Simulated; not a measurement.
# FeSi2 (Linzhiite) (P4/mmm): equation of state

How stiff is FeSi2 (Linzhiite) in PBE, and what volume does it want? The cell is scaled to several volumes.

Program: an electronic-structure code. These are calculated values, not measurements. Logs are shortened: lines on timing, memory, paths and dates and some standing lists are left out, and cuts for length are marked.

## (1) Starting point

Symmetry: P4/mmm, No. 123, tetragonal system. Conventional cell: a = 2.684 Å, b = 2.684 Å, c = 5.128 Å, α = 90.00°, β = 90.00°, γ = 90.00°. Fe (site symmetry 4/mmm) has 8 Si at 2.35 Å and 4 Fe at 2.68 Å as nearest neighbours. Around Si (site symmetry 4mm) lie 4 Fe at 2.35 Å and 5 Si at 2.36 to 2.68 Å.

## (2) Single point, PBE, collinear spin, ferromagnetic start, 11.57 Å³/atom (volume scaled by 0.94)

File input.yaml:

```yaml
crystal:
  lattice:
    - [2.6292091158, 0.0, 0.0]
    - [0.0, 2.6292091158, 0.0]
    - [0.0, 0.0, 5.0233175655]
  atoms:
    - { symbol: Fe, position: [0.0, 0.0, 0.0], spin: 3.0 }
    - { symbol: Si, position: [0.5, 0.5, 0.73] }
    - { symbol: Si, position: [0.5, 0.5, 0.27] }
hamiltonian:
  xc: pbe
  pseudopotentials: { kind: paw }
magnetization:
  spin_polarized: true
kpoints:
  mp_grid: { grid: [10, 10, 5] }
scf:
  occupations: { method: fermi_dirac, width: 0.05 }
output:
  forces: true
  stress: true
  eigenvalues: true
```

Potentials or basis: built-in PAW.

Command:

```
> dft run input.yaml --threads 2 --pin off --max-ram 5120MiB --backend cpu --events-out ev --progress --plain --runs-dir out
```

Standard output:

```text
Warning: RAYON_NUM_THREADS=2 ignored (pool sized by the plan → 2); use --threads N
Engine: dft, aarch64-unknown-linux-gnu
Pseudopotentials: kind: paw
Pseudopotential: Fe, paw, valence charge 16, recommended cutoff 420 eV (normal), Fe.paw
Pseudopotential: Si, paw, valence charge 4, recommended cutoff 420 eV (normal), Si.paw
Functional definition: PBE
  parameter kappa = 0.804
  parameter beta = 0.06672455060314922
  exchange = pbe_x(kappa = kappa, mu = beta*pi^2/3)
  correlation = pbe_c(beta = beta)
Crystal: 3 atoms, lattice volume = 34.725 Å³
Basis set: ecut = 420 eV, 677 PW (Γ), exchange–correlation on 36×36×72 points (8 copies of the dense FFT grid, shifted against one another)
Bands: 18, of which v1, the nominal top of the filled ones, is band 12 counted from 1 (11 counted from 0)
Symmetry: 16 space group operations
Space group: P4/mmm (ITA 123), of the structure as read, at distance tolerance 3.3e-5 Å
Magnetic group: BNS 123.339 (UNI 999), of the structure as read, at distance tolerance 3.3e-5 Å
k-points: 63 of 500
Non-local potential: Fe, projectors of the file, l = 0: 3, l = 1: 2, l = 2: 3, l = 3: 1
Non-local potential: Si, projectors of the file, l = 0: 2, l = 1: 2, l = 2: 2
PAW form: soft (Blöchl's): semilocal exchange-correlation on the pseudo side does not see the compensation charge
PAW one-centre angular grid: Fe, 590 points (default); XC on 64 Gauss nodes
PAW one-centre angular grid: Si, 110 points (default); XC on 64 Gauss nodes
Initial density: superposition of atomic densities (chi_scale 0.1, normalization cell)
Starting moments: Σ|m| = 3 μB on 1 of 3 sites
Initial wavefunctions: pseudopotential atomic-orbital guess
Functional: x = pbe(κ = 0.804, μ = 0.2195149727645171), c = pbe(β = 0.06672455060314922)
SCF iter   1: F=—  HF=-5752.957862 eV  |F-HF|=—  |Δ(HF+E_count)|=         —  Δρ=2.15e-1 (↑2.15e-1 ↓1.33e-1)  dr2=2.70e0  dr2_m=9.22e0  M=0.162 μB ∫|m|=0.410 μB  β_m=0.30  ethr=3.10e-3  ⟨swp⟩=6.0  Hψ=11587  notcnv=0
Mixer restart at iter 1: flushing history
preconditioner: auto → none  [metal: Δε(μ)=0.050 eV  Ē_g=9.525 eV  σ=0.050 eV  W_gap=0.24  n_scr=8 (ndim 8)  ℏωp=25.2 eV  f_vac=0.000  D(μ)=0.84/eV (n_scr^D=2)  sad-step TF]
SCF iter   2: F=—  HF=-5751.519640 eV  |F-HF|=—  |Δ(HF+E_count)|=    1.44e0  Δρ=1.25e-1 (↑1.16e-1 ↓1.25e-1)  dr2=1.39e0  dr2_m=4.49e0  M=0.176 μB ∫|m|=0.414 μB  β_m=0.56  ethr=3.10e-3  ⟨swp⟩=2.6  Hψ=4970  notcnv=0  defer=123
SCF iter   3: F=—  HF=-5755.937693 eV  |F-HF|=—  |Δ(HF+E_count)|=    4.42e0  Δρ=1.51e-1 (↑1.51e-1 ↓6.58e-2)  dr2=1.71e1  dr2_m=6.23e-1  M=0.086 μB ∫|m|=0.217 μB  β_m=0.34  ethr=3.10e-3  ⟨swp⟩=4.0  Hψ=6570  notcnv=0  defer=132  recentre
SCF iter   4: F=—  HF=-5752.873618 eV  |F-HF|=—  |Δ(HF+E_count)|=    3.06e0  Δρ=3.04e-2 (↑2.70e-2 ↓3.04e-2)  dr2=9.75e-2  dr2_m=2.52e-1  M=0.143 μB ∫|m|=0.254 μB  β_m=0.39  ethr=3.10e-3  ⟨swp⟩=3.4  Hψ=6038  notcnv=0  defer=132
SCF iter   5: F=—  HF=-5753.078363 eV  |F-HF|=—  |Δ(HF+E_count)|=   2.05e-1  Δρ=5.79e-3 (↑1.68e-3 ↓5.79e-3)  dr2=1.68e-2  dr2_m=2.20e-3  M=0.113 μB ∫|m|=0.174 μB  β_m=0.69  ethr=4.06e-4  ⟨swp⟩=2.9  Hψ=4390  notcnv=0  defer=136
SCF iter   6: F=—  HF=-5753.095603 eV  |F-HF|=—  |Δ(HF+E_count)|=   1.72e-2  Δρ=9.96e-4 (↑6.00e-4 ↓9.96e-4)  dr2=6.49e-4  dr2_m=1.39e-4  M=0.075 μB ∫|m|=0.100 μB  β_m=0.78  ethr=7.02e-5  ⟨swp⟩=2.2  Hψ=4052  notcnv=0  defer=136
SCF iter   7: F=—  HF=-5753.096703 eV  |F-HF|=—  |Δ(HF+E_count)|=   1.10e-3  Δρ=1.51e-3 (↑1.51e-3 ↓4.07e-4)  dr2=7.92e-4  dr2_m=1.82e-4  M=0.066 μB ∫|m|=0.088 μB  β_m=0.78  ethr=2.70e-6  ⟨swp⟩=2.3  Hψ=3852  notcnv=0  defer=136
SCF iter   8: F=—  HF=-5753.096815 eV  |F-HF|=—  |Δ(HF+E_count)|=   1.12e-4  Δρ=7.65e-4 (↑7.65e-4 ↓5.58e-4)  dr2=2.99e-5  dr2_m=1.37e-4  M=0.059 μB ∫|m|=0.078 μB  β_m=0.89  ethr=2.70e-6  ⟨swp⟩=2.2  Hψ=2880  notcnv=0  defer=136
SCF iter   9: F=—  HF=-5753.096878 eV  |F-HF|=—  |Δ(HF+E_count)|=   6.24e-5  Δρ=4.96e-4 (↑4.96e-4 ↓2.18e-4)  dr2=2.86e-5  dr2_m=3.85e-5  M=0.038 μB ∫|m|=0.050 μB  β_m=0.84  ethr=1.25e-7  ⟨swp⟩=2.2  Hψ=3857  notcnv=0  defer=136
SCF iter  10: F=—  HF=-5753.096900 eV  |F-HF|=—  |Δ(HF+E_count)|=   2.21e-5  Δρ=1.97e-4 (↑1.80e-4 ↓1.97e-4)  dr2=2.80e-7  dr2_m=1.11e-5  M=0.024 μB ∫|m|=0.031 μB  β_m=0.92  ethr=1.19e-7  ⟨swp⟩=2.0  Hψ=3672  notcnv=0  defer=136
SCF iter  11: F=—  HF=-5753.096908 eV  |F-HF|=—  |Δ(HF+E_count)|=   8.40e-6  Δρ=6.34e-5 (↑3.88e-5 ↓6.34e-5)  dr2=3.92e-7  dr2_m=8.16e-7  M=0.008 μB ∫|m|=0.010 μB  β_m=0.96  ethr=1.17e-9  ⟨swp⟩=3.5  Hψ=5327  notcnv=0  defer=136
SCF iter  12: F=—  HF=-5753.096909 eV  |F-HF|=—  |Δ(HF+E_count)|=   9.34e-7  Δρ=2.48e-5 (↑2.48e-5 ↓1.51e-5)  dr2=6.78e-7  dr2_m=8.38e-9  M=0.001 μB ∫|m|=0.001 μB  β_m=0.72  ethr=1.17e-9  ⟨swp⟩=3.2  Hψ=4503  notcnv=0  defer=136
SCF iter  13: F=—  HF=-5753.096909 eV  |F-HF|=—  |Δ(HF+E_count)|=   7.51e-8  Δρ=8.53e-6 (↑6.40e-6 ↓8.53e-6)  dr2=4.24e-9  dr2_m=1.62e-8  M=0.001 μB ∫|m|=0.001 μB  β_m=0.86  ethr=1.17e-9  ⟨swp⟩=2.1  Hψ=2999  notcnv=0  defer=136
SCF iter  14: F=—  HF=-5753.096909 eV  |F-HF|=—  |Δ(HF+E_count)|=   2.24e-8  Δρ=1.13e-6 (↑6.51e-7 ↓1.13e-6)  dr2=9.59e-11  dr2_m=2.34e-10  M=0.000 μB ∫|m|=0.000 μB  β_m=0.90  ethr=1.77e-11  ⟨swp⟩=3.1  Hψ=4673  notcnv=0  defer=136
SCF iter  15: F=-5753.096909 eV  HF=-5753.096909 eV  |F-HF|=1.82e-12  |Δ(HF+E_count)|=  1.66e-10  Δρ=1.49e-7 (↑1.49e-7 ↓1.41e-7)  dr2=4.49e-12  dr2_m=2.88e-12  M=-0.000 μB ∫|m|=0.000 μB  ethr=1.00e-12  ⟨swp⟩=6.4  Hψ=9688  notcnv=0
SCF 1 converged in 15 iterations: F = -5753.096909 eV  dr2 = 4.49e-12
WARN: the starting moments were not kept: the SCF closed with an absolute magnetisation of 1.4e-5 μB, where they sum to 3 μB in size (1 site). That is at most 0.1 of that sum. Measured as dr2_m measures the in/out step, that magnetisation stands 2.6e-10 eV from none, at or under the dr2_threshold of 1.0e-7 eV: it is no larger than a step whose dr2_m would equal this threshold. The system may hold no moment; this SCF shows only that its start led to no more than that. To try another start: raise the starting moments (crystal.atoms[].spin, magnetization.per_species, magnetization.initial_magnetization, or on a non-collinear deck that types none of these the spinor_matrix: blocks that start its atoms; where the total moment is fixed, keep their sum and leave initial_magnetization as it is; typed ones take the place of any that the run laid by itself, positive ones on a crystal's lanthanoids without a Hubbard term where scf.initial_density.shell_occupations: [] is typed) or, if the notice of its spin-set hold's release reads "site moments contracting" or "site moments show no strong build", lengthen the hold (scf.mixing.spin_hold: { on: { confirm: 4 } }). Each may lead to a state that holds a moment. A second SCF, from the converged charge density, with the starting moments and any scf.initial_density.shell_occupations laid on it anew, would have followed, and was not run: the deck does not ask for one (magnetization.retry_lost_moments is false, the default). To let it run, set magnetization.retry_lost_moments: true and run the deck again, where that key's refused combinations let it; where memory then withholds it, that run's warning says so.
SCF converged after 15 iterations
Magnetization: -0.0000 μB (12.0000 up, 12.0000 down)
Absolute magnetization: 0.0000 μB (∫|ρ↑−ρ↓|, with the PAW one-centre terms)
Spin contamination: 0.0000 ħ² per cell (⟨S²⟩ above its minimum at these occupations)
Per-site moments (μB) at R_I (Å): [(-1.1019173131038213e-5, 0.949279684081484), (5.9515748763251515e-9, 0.949279684081484), (5.9515748622371225e-9, 0.949279684081484)]
Free energy (F): -5753.096909 eV
Harris-Foulkes:  -5753.096909 eV  (|F-HF|=1.82e-12)
Internal energy: -5753.087147 eV  (E = F + TS)
E sigma→0 (E₀):  -5753.092028 eV
Entropy (-TS):   -0.009762 eV (-3.254 meV/atom)
Fermi energy:    15.467242 eV
--- Per-component energies (eV) ---
  E_band       = -201.808813
  E_kinetic    = 453.727326
  E_local      = -3470.493814  (includes V_loc(G=0)·N_el)
  E_nonlocal   = 262.690232
  E_hartree    = 1554.683790
  E_xc         = -236.234178
  E_vxc        = -256.129943  (∫ρ·V_xc dr)
  E_paw        = -2390.010598  (= ΣΔE_a)
  E_vpaw       = -300.971304  (= ΣTr[D̂ρ^β])
  E_aug_tail   = 0.001076  (compensation charges beyond the density's cutoff)
  E_ewald      = -1927.450980
  E_smearing   = -0.009762  (= −TS)
  E_closure    = -0.000000  (closes the sum)
  Σ components = -5753.096909   (vs F -5753.096909, Δ=0.00e0)
--- Forces (eV/Å), atoms counted from 1 ---
  atom   1  Fe    -0.00000000     0.00000000     0.00000000
  atom   2  Si    -0.00000000     0.00000000    -0.80936176
  atom   3  Si    -0.00000000     0.00000000     0.80936176
  max |Σ_I F_I| component: 6.94e-18 eV/Å
--- Stress (GPa, compression-positive) ---
       18.333223       0.000000       0.000000
        0.000000      18.333223       0.000000
        0.000000       0.000000      17.770707
  P = ⅓ Tr σ = 18.1457 GPa (181.457 kbar)
--- Band table (eV; the first three rows and the last of 126) ---
  k-point 0 ↑: bands = ["-71.7290", "-37.8444", "-37.8444", "-37.7328", "0.9584", "6.0039", "7.0586", "11.5250", "13.6386", "13.7956", "13.7956", "14.7281", "20.3139", "20.3139", "22.2508", "22.7147", "23.5721", "23.6450"]
  k-point 1 ↑: bands = ["-71.7290", "-37.8444", "-37.8444", "-37.7328", "1.1903", "4.5726", "8.6998", "11.5321", "13.5408", "13.7798", "13.7798", "14.7283", "20.3003", "20.5742", "20.5742", "22.2568", "24.0820", "24.3781"]
  k-point 2 ↑: bands = ["-71.7290", "-37.8444", "-37.8444", "-37.7329", "1.8641", "3.0760", "10.5549", "11.5435", "13.1610", "13.7547", "13.7547", "14.7286", "18.4420", "21.2436", "21.2436", "21.8366", "22.9376", "22.9376"]
  k-point 62 ↓: bands = ["-71.6960", "-37.9948", "-37.9948", "-37.6949", "7.5334", "9.8357", "9.8357", "11.1865", "11.8785", "11.8785", "13.4109", "15.6850", "15.9893", "15.9893", "16.6164", "18.5111", "19.5397", "20.1019"]
```

Wall time 5.5 s (2 threads of Arm Neoverse V1, shared host); peak memory 0.37 GiB.

Results:

| Quantity | Value |
| --- | --- |
| Free energy | -5753.0969 eV |
| Pressure | 18.1 GPa |
| Largest force | 0.809 eV/Å |
| Band gap on the k mesh | none (metal or under the smearing width) |
| Net moment | 0.00 μB per cell |
| Absolute moment | 0.00 μB per cell |

Caveat: the starting moments collapsed, and a magnetic state may lie lower; the starting moments weren't kept.

## (3) Single point, PBE, collinear spin, ferromagnetic start, 11.82 Å³/atom (volume scaled by 0.96)

input.yaml: that of step 2 with these lines changed.

```diff
@@ -2,5 +2,5 @@
   lattice:
-    - [2.6292091158, 0.0, 0.0]
-    - [0.0, 2.6292091158, 0.0]
-    - [0.0, 0.0, 5.0233175655]
+    - [2.647725283, 0.0, 0.0]
+    - [0.0, 2.647725283, 0.0]
+    - [0.0, 0.0, 5.0586942069]
   atoms:
@@ -22 +22,5 @@
   eigenvalues: true
+  write_density: true
+  write_potential: true
+  elf: true
+  volumetric_format: npy
```

Potentials or basis: built-in PAW.

Command:

```
> dft run input.yaml --threads 2 --pin off --max-ram 5120MiB --backend cpu --events-out ev --progress --plain --runs-dir out
```

Run time: 9 s. Hardware: 2 threads of Arm Neoverse V1, shared host; peak memory 0.38 GiB.

Results (log left out):

```yaml
Free_energy: -5753.1680 eV
Pressure: 12.8 GPa
Largest_force: 0.685 eV/Å
Band_gap_on_the_k_mesh: none (metal or under the smearing width)
Net_moment: 0.01 μB per cell
Absolute_moment: 0.01 μB per cell
```

Caveat: the starting moments collapsed, and a magnetic state may lie lower; the starting moments weren't kept.

## (4) Single point, PBE, collinear spin, ferromagnetic start, 12.07 Å³/atom (volume scaled by 0.98)

input.yaml: that of step 3 with these lines changed.

```diff
@@ -2,5 +2,5 @@
   lattice:
-    - [2.647725283, 0.0, 0.0]
-    - [0.0, 2.647725283, 0.0]
-    - [0.0, 0.0, 5.0586942069]
+    - [2.6659860344, 0.0, 0.0]
+    - [0.0, 2.6659860344, 0.0]
+    - [0.0, 0.0, 5.0935828556]
   atoms:
@@ -22,5 +22 @@
   eigenvalues: true
-  write_density: true
-  write_potential: true
-  elf: true
-  volumetric_format: npy
```

Command:

```
> dft run input.yaml --threads 2 --pin off --max-ram 5120MiB --backend cpu --events-out ev --progress --plain --runs-dir out
```

Wall time 6 s (2 threads of Arm Neoverse V1, shared host); peak memory 0.38 GiB.

The run converged. Its results:

| Quantity | Value |
| --- | --- |
| Free energy | -5753.2156 eV |
| Pressure | 8.0 GPa |
| Largest force | 0.570 eV/Å |
| Band gap on the k mesh | none (metal or under the smearing width) |
| Net moment | 0.06 μB per cell |
| Absolute moment | 0.08 μB per cell |
| Site moments | Fe +0.07; Si -0.00 μB |

Caveat: the starting moments weren't kept.

[end of part 1 of 2]
